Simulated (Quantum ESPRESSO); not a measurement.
A run of Quantum ESPRESSO 7.5:

Contents of pw.in:

```
&CONTROL
  calculation = 'scf'
  prefix = 'pwscf'
  outdir = './tmp'
  pseudo_dir = './pseudo'
  tprnfor = .true.
  tstress = .true.
  disk_io = 'low'
/
&SYSTEM
  ibrav = 0
  nat = 2
  ntyp = 2
  ecutwfc = 45
  ecutrho = 360
  nbnd = 21
  occupations = 'smearing'
  smearing = 'mp'
  degauss = 0.01469973
/
&ELECTRONS
  conv_thr = 4d-10
  electron_maxstep = 120
  mixing_beta = 0.5
/
ATOMIC_SPECIES
Fe    55.8450 fe_lda_v1.5.uspp.F.UPF
Ti    47.8670 ti_lda_v1.4.uspp.F.UPF
CELL_PARAMETERS angstrom
   2.9760000000    0.0000000000    0.0000000000
   0.0000000000    2.9760000000    0.0000000000
   0.0000000000    0.0000000000    2.9760000000
ATOMIC_POSITIONS crystal
Fe     0.0000000000    0.0000000000    0.0000000000
Ti     0.5000000000    0.5000000000    0.5000000000
K_POINTS automatic
6 6 6 0 0 0
```

Contents of scf2.in:

```
&CONTROL
  calculation = 'scf'
  prefix = 'pwscf'
  outdir = './tmp'
  pseudo_dir = './pseudo'
  tprnfor = .true.
  tstress = .true.
  disk_io = 'low'
/
&SYSTEM
  ibrav = 0
  nat = 2
  ntyp = 2
  ecutwfc = 45
  ecutrho = 360
  nbnd = 21
  occupations = 'smearing'
  smearing = 'mp'
  degauss = 0.01469973
/
&ELECTRONS
  conv_thr = 1d-11
  electron_maxstep = 120
  mixing_beta = 0.5
  startingpot = 'file'
  startingwfc = 'file'
/
ATOMIC_SPECIES
Fe    55.8450 fe_lda_v1.5.uspp.F.UPF
Ti    47.8670 ti_lda_v1.4.uspp.F.UPF
CELL_PARAMETERS angstrom
   2.9760000000    0.0000000000    0.0000000000
   0.0000000000    2.9760000000    0.0000000000
   0.0000000000    0.0000000000    2.9760000000
ATOMIC_POSITIONS crystal
Fe     0.0000000000    0.0000000000    0.0000000000
Ti     0.5000000000    0.5000000000    0.5000000000
K_POINTS automatic
6 6 6 0 0 0
```

File eels.in:

```
&LR_INPUT
  prefix = 'pwscf'
  outdir = './tmp'
  restart_step = 5000
  restart = .false.
/
&LR_CONTROL
  calculator = 'lanczos'
  approximation = 'TDDFT'
  q1 = 0
  q2 = 0
  q3 = 0.02368225553
  itermax = 300
/
```

File spectrum.in:

```
&LR_INPUT
  prefix = 'pwscf'
  outdir = './tmp'
  eels = .true.
  itermax0 = 300
  itermax = 20000
  extrapolation = 'osc'
  epsil = 0.02
  units = 1
  start = 0
  end = 40
  increment = 0.2
/
```

Potentials or basis: GBRV 1.5 LDA.

Launch:

```console
$ OMP_NUM_THREADS=1 pw.x -in pw.in > pw.out
$ OMP_NUM_THREADS=1 pw.x -in scf2.in > scf2.out
$ OMP_NUM_THREADS=1 turbo_eels.x -in eels.in > eels.out
$ OMP_NUM_THREADS=1 turbo_spectrum.x -in spectrum.in > spectrum.out
```

Hardware: 1 thread of Arm Neoverse V1, with other jobs on the host.

Task: Estimate the wall time of this run.

Result: Run time: 4.1 min on 1 thread of Arm Neoverse V1, with other jobs on the host, peak memory 0.23 GiB. Counts: scf iterations 30, k pools 1, bands 21, k points 20, g dense 20377.
